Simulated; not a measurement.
**GdTe (Fm-3m): the volume from the results**

The reference geometry is a structure from the Materials Project; nothing is relaxed.

Settings: PBE, 11×11×11 k mesh, Fermi–Dirac smearing of 0.03 eV. PAW means the program on its default frozen-core files. Site moments are integrated in spheres about the atoms.

The input and its command:

```yaml
crystal:
  lattice:
    - [0.0, 3.1129287316, 3.1129287316]
    - [3.1129287316, 0.0, 3.1129287316]
    - [3.1129287316, 3.1129287316, 0.0]
  atoms:
    - { symbol: Gd, position: [0.0, 0.0, 0.0], spin: 7.0 }
    - { symbol: Te, position: [0.5, 0.5, 0.5] }
magnetization:
  spin_polarized: true
kpoints:
  mp_grid: { grid: [11, 11, 11] }
scf:
  occupations: { method: fermi_dirac, width: 0.03 }
hamiltonian:
  xc: pbe
  pseudopotentials: { kind: paw }
output:
  forces: true
  stress: true
  eigenvalues: true
  populations: true
```

Command: `dft run input.yaml --threads 1 --pin off --max-ram 3072MiB --backend cpu --events-out ev --progress --plain --runs-dir out`

The cell is scaled evenly, and every run starts from the same moments. Some of the runs:

| V/V₀ | cell moment (μB) | largest site moment (μB) | F − F(V₀) (meV/atom) | pressure (GPa) |
| --- | --- | --- | --- | --- |
| 0.74 | 6.79 | 6.77 | 662 | 34.0 |
| 0.86 | 6.79 | 6.79 | 160 | 12.8 |
| 1.25 | 6.77 | 6.73 | 179 | -6.7 |

**Question.** Another run of the series gave cell moment (μB) = 6.76, largest site moment (μB) = 6.73, F − F(V₀) (meV/atom) = 1348, pressure (GPa) = 59.1. At which V/V₀ was it made?
A. 0.92
B. 0.66
C. 0.8
D. 1.1
E. 1.04
F. 0.96

**Answer.** B. V/V₀ = 0.66.

**Question.** Another run of the series gave cell moment (μB) = 6.75, largest site moment (μB) = 6.75, F − F(V₀) (meV/atom) = 28, pressure (GPa) = -3.5. At which V/V₀ was it made?
A. 0.8
B. 0.66
C. 0.96
D. 0.92
E. 1.04
F. 1.1

**Answer.** F. V/V₀ = 1.1.

The whole series:

```csv
V/V₀,cell moment (μB),largest site moment (μB),F − F(V₀) (meV/atom),pressure (GPa)
0.66,6.76,6.73,1348,59.1
0.74,6.79,6.77,662,34.0
0.8,6.79,6.79,352,21.6
0.86,6.79,6.79,160,12.8
0.92,6.78,6.78,53,6.6
0.96,6.77,6.78,16,3.4
1,6.76,6.77,0,0.9
1.04,6.76,6.76,1,-1.2
1.1,6.75,6.75,28,-3.5
1.25,6.77,6.73,179,-6.7
```

Without U a semilocal functional puts the f levels too near the Fermi level, which can change moments and the order of magnetic states; site and cell moments are spin moments. Under strong compression frozen cores are worth checking against an all-electron run. Spin–orbit coupling is left out although heavy atoms are present. With open f shells a run can end in a state that isn't the lowest. The magnetic state is the one that this cell and start allow. It needn't be the compound's measured order, which may need a larger cell or be absent.

Cost: 10 timed runs behind this (inputs of 2 atoms) took 11 to 23 s of wall time each (median 14 s), on one thread of Arm Neoverse V1. The hosts were shared with other jobs. The program was a development build.
